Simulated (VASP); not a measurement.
Al3Au: single point with PBE

Al3Au:

```
CELL_PARAMETERS angstrom
-2.02533 2.02533 4.05660
2.02533 -2.02533 4.05660
2.02533 2.02533 -4.05660
ATOMIC_POSITIONS crystal
Au 0.00708 0.99517 0.00214
Al 0.50900 0.50760 0.99975
Al 0.25261 0.75989 0.49439
Al 0.73829 0.24193 0.48663
```

The cell comes from a database or a generator and needn't be the stable form of this composition.

The cell isn't the ideal one: atoms moved at random, drawn with an rms of 0.05 Å.

```json
{
  "Program": "VASP 6.6.1",
  "Task": "single point",
  "Functional": "PBE",
  "Potentials or basis": "VASP PAW PBE potentials, release 64 (Au, Al)",
  "Cutoff": "520 eV",
  "k mesh": "9 × 9 × 9",
  "Occupations": "fermi-dirac, width 0.05 eV",
  "Spin": "no spin polarisation",
  "Further INCAR settings": "ALGO = Normal; EDIFF = 1e-07; NBANDS = 18"
}
```

The pressure is 0.5 GPa and the largest force is 0.283 eV/Å. The band gap on the k mesh is none (metal or under the smearing width).

Forces on the atoms (eV/Å):
```
Au   0.023 -0.065  0.058
Al  -0.049 -0.004 -0.228
Al  -0.062  0.017 -0.094
Al   0.088  0.051  0.264
```

Stress tensor (GPa, compression positive):
```
0.83 0.00 0.03
0.00 0.31 0.01
0.03 0.01 0.29
```

Levels at points of the mesh, in eV from the Fermi level:
```csv
k point,band 6,band 7,band 8,band 9,band 10,band 11,band 12,band 13,band 14,band 15
"(0.00, 0.00, 0.00)",-5.29,-2.61,-0.01,0.07,0.36,0.66,0.77,0.82,1.00,2.20
```

Run time: 7.7 min on 1 thread of Intel(R) Xeon(R) Platinum 8488C (Sapphire Rapids), with other jobs on the host, peak memory 0.54 GiB.

The run has no spin-orbit coupling, so splittings on Au are missing.
